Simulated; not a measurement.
MnAu: the effect of functional

Crystal: MnAu.

```xyz
2
Lattice="3.1236 0.0000 0.0000 0.0000 3.1236 0.0000 0.0000 0.0000 3.2423" Properties=species:S:1:pos:R:3 pbc="T T T"
Au    0.0000    0.0000    0.0000
Mn    1.5618    1.5618    1.6211
```

The cell comes from a database or a generator and needn't be the stable form of this composition.

The cell isn't the ideal one: volume scaled by 0.94.

Alike in all runs:

* Program: an electronic-structure code
* Task: single point
* Potentials or basis: built-in PAW
* k mesh: 8 × 8 × 8
* Occupations: fermi-dirac, width 0.05 eV
* Spin: collinear spin, ferromagnetic start
* Starting moments: [0.0, 4.0] μB

| functional | cutoff | pressure (GPa) | moment (μB) |
| --- | --- | --- | --- |
| LDA | 420 eV (not typed: the program's choice for these potentials) | ? | ? |
| PBEsol | 420 eV (not typed: the program's choice for these potentials) | -1.4 | 3.96 |
| r2SCAN | 500 eV (not typed: the program's choice for these potentials) | 6.7 | 4.28 |

Question: What does the run with functional LDA give?

Answer: Pressure -7.3 GPa; moment 3.89 μB.

Caveats: the PAW data sets come from PBE, with cores solved anew for the run's functional, which leaves a small shift of forces and pressure; the magnetic or orbital state may not be the lowest (some runs).

Runs at the PBE level aren't shown here.

Wall-clock times with 2 atoms in the input: LDA single point, 11 s; PBEsol single point, 15 s; r2SCAN single point, 26 s. They ran on 2 threads of Intel Xeon at 2.5 GHz (Skylake/Cascade Lake). This isn't a like-for-like benchmark. The hosts were shared with other jobs. The program was a development build.
